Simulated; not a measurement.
# SiRh (P2_13): equation of state with a fit in Python

Where is the equilibrium volume of SiRh (P2_13), and how stiff is it? A script is to give an equation of state with a fit; the system is SiRh (P2_13).

All numbers are computed with the Python package of the program. Level of theory: DFT PBEsol, plane waves, PAW.

## (1) Starting point

It takes space group P2_13 (No. 198, cubic). The conventional cell has a = 4.686 Å, b = 4.686 Å, c = 4.686 Å, α = 90.00°, β = 90.00°, γ = 90.00°. Around Si (site symmetry 3) lie 7 Rh at 2.48 to 2.53 Å. Around Rh (site symmetry 3) lie 7 Si at 2.48 to 2.53 Å.

The script holds or builds the structure itself.

## (2) Script

eos.py

```python
import dft as az
import numpy as np
from pymatgen.analysis.eos import EOS

XC = "PBEsol"
OCCUPATIONS = "gaussian"
CUTOFF_EV = 500
KGRID = (6, 6, 6)

vectors0 = np.array([
    [4.686079, 0.0, 0.0],
    [0.0, 4.686079, 0.0],
    [0.0, 0.0, 4.686079],
])
sites = [
    ("Si", (0.158099, 0.341901, 0.658099)),
    ("Si", (0.341901, 0.658099, 0.158099)),
    ("Si", (0.658099, 0.158099, 0.341901)),
    ("Si", (0.841901, 0.841901, 0.841901)),
    ("Rh", (0.846707, 0.653293, 0.346707)),
    ("Rh", (0.653293, 0.346707, 0.846707)),
    ("Rh", (0.346707, 0.846707, 0.653293)),
    ("Rh", (0.153293, 0.153293, 0.153293)),
]


def make_crystal(cell):
    crystal = az.Crystal(lattice=az.Lattice.of(cell))
    for symbol, position in sites:
        crystal = crystal.atom(symbol, position)
    return crystal

volumes, energies, pressures = [], [], []
for scale in np.linspace(0.94, 1.06, 7):
    cell = vectors0 * scale ** (1 / 3)
    base = (
        make_crystal(cell).calculation()
        .functional(XC)
        .occupations(OCCUPATIONS, width=100 * az.meV)
        .pseudopotentials("paw")
        .basis(CUTOFF_EV)
        .kpoints(*KGRID)
        .stress()
    )
    data = base.run().report
    volumes.append(abs(np.linalg.det(cell)) / len(sites))
    energies.append(data["free_energy_ev"] / len(sites))
    pressures.append(np.trace(data["stress_gpa"]) / 3)
    print(f"V = {volumes[-1]:8.4f} A^3/atom  F = {energies[-1]:.5f} eV/atom  P = {pressures[-1]:8.3f} GPa")

for form in ["birch_murnaghan", "pourier_tarantola", "murnaghan"]:
    fit = EOS(eos_name=form).fit(volumes, energies)
    print(f"{form:18s} V0 {fit.v0:8.4f} A^3/atom  B0 {fit.b0_GPa:7.1f} GPa  B1 {fit.b1:5.2f}")
```

## (3) The input behind the calls

The engine receives this input (first run):

```yaml
crystal:
  lattice:
    - [4.5904178927437105, 0.0, 0.0]
    - [0.0, 4.5904178927437105, 0.0]
    - [0.0, 0.0, 4.5904178927437105]
  atoms:
    - { symbol: Si, position: [0.158099, 0.341901, 0.658099] }
    - { symbol: Si, position: [0.341901, 0.658099, 0.158099] }
    - { symbol: Si, position: [0.658099, 0.158099, 0.341901] }
    - { symbol: Si, position: [0.841901, 0.841901, 0.841901] }
    - { symbol: Rh, position: [0.846707, 0.653293, 0.346707] }
    - { symbol: Rh, position: [0.653293, 0.346707, 0.846707] }
    - { symbol: Rh, position: [0.346707, 0.846707, 0.653293] }
    - { symbol: Rh, position: [0.153293, 0.153293, 0.153293] }
basis:
  ecutwfc: 500.0
kpoints:
  mp_grid:
    grid: [6, 6, 6]
hamiltonian:
  xc: pbesol
  pseudopotentials:
    kind: paw
scf:
  occupations:
    method: gaussian
    width: 0.1
output:
  stress: true
```

## (4) The run

On the command line:

```console
python eos.py
```

The log of the run:

```text
V =  12.0911 A^3/atom  F = -3480.97569 eV/atom  P =   15.085 GPa
V =  12.3484 A^3/atom  F = -3480.99465 eV/atom  P =    8.659 GPa
V =  12.6056 A^3/atom  F = -3481.00387 eV/atom  P =    2.934 GPa
V =  12.8629 A^3/atom  F = -3481.00441 eV/atom  P =   -2.164 GPa
V =  13.1202 A^3/atom  F = -3480.99722 eV/atom  P =   -6.701 GPa
V =  13.3774 A^3/atom  F = -3480.98316 eV/atom  P =  -10.736 GPa
V =  13.6347 A^3/atom  F = -3480.96299 eV/atom  P =  -14.320 GPa
birch_murnaghan    V0  12.7500 A^3/atom  B0   250.6 GPa  B1  4.78
pourier_tarantola  V0  12.7501 A^3/atom  B0   251.0 GPa  B1  4.73
murnaghan          V0  12.7498 A^3/atom  B0   250.2 GPa  B1  4.81
```

Run time: 72 s. Hardware: 1 thread of Arm Neoverse V2, shared host; peak memory 0.53 GiB.

## (5) Inputs of later runs

The engine's inputs for some of the other runs:

Run 2, against run 1:

```diff
@@ -3,3 +3,3 @@
-    - [4.5904178927437105, 0.0, 0.0]
-    - [0.0, 4.5904178927437105, 0.0]
-    - [0.0, 0.0, 4.5904178927437105]
+    - [4.622745844426582, 0.0, 0.0]
+    - [0.0, 4.622745844426582, 0.0]
+    - [0.0, 0.0, 4.622745844426582]
```

Run 5, against run 1:

```diff
@@ -3,3 +3,3 @@
-    - [4.5904178927437105, 0.0, 0.0]
-    - [0.0, 4.5904178927437105, 0.0]
-    - [0.0, 0.0, 4.5904178927437105]
+    - [4.717113540192745, 0.0, 0.0]
+    - [0.0, 4.717113540192745, 0.0]
+    - [0.0, 0.0, 4.717113540192745]
```

Run 6, against run 1:

```diff
@@ -3,3 +3,3 @@
-    - [4.5904178927437105, 0.0, 0.0]
-    - [0.0, 4.5904178927437105, 0.0]
-    - [0.0, 0.0, 4.5904178927437105]
+    - [4.747745005894252, 0.0, 0.0]
+    - [0.0, 4.747745005894252, 0.0]
+    - [0.0, 0.0, 4.747745005894252]
```

## (6) The engine's runs

From the records of these 7 runs:

```tsv
run	volume (Å³/atom)	energy from run 4 (meV/atom)	pressure (GPa)	SCF cycles	CPU time (s)
1	12.091	28.72	15.09	6	11
2	12.348	9.76	8.66	6	9.7
3	12.606	0.54	2.93	6	9.7
4	12.863	0.00	-2.16	6	9.7
5	13.120	7.19	-6.70	6	9.9
6	13.377	21.25	-10.74	6	10
7	13.635	41.42	-14.32	6	10
```

Energies are free energies F = E - TS of the smeared occupations. 

## (7) Results

| quantity | value |
| --- | --- |
| runs compared | 7 |
| range of energy | 41.42 meV/atom |
| lowest point, volume (Å³/atom) | 12.863 |
| equilibrium volume (fit) | 12.75 Å³/atom |
| bulk modulus (fit) | 251 GPa |

What this shows: A third-order Birch-Murnaghan fit through the 7 points has its minimum at 12.75 Å³ an atom, 0.9 % below the typed cell, with a bulk modulus of 251 GPa and dB/dP = 4.8. From that minimum the energy rises by 29.5 meV an atom on the compressed side and 42.2 meV on the expanded side. What to keep in mind:
- Shape and fractional positions are held along the curve, so the bulk modulus is an upper value where they are free to relax.
- For a metal this k-point mesh is coarse: on a finer one energies can move by several to tens of meV an atom and pressures by half a GPa or more, differences at one mesh by less.
- Pressure is positive in compression.
- This cell is a computed structure, which may not be the phase found in nature.
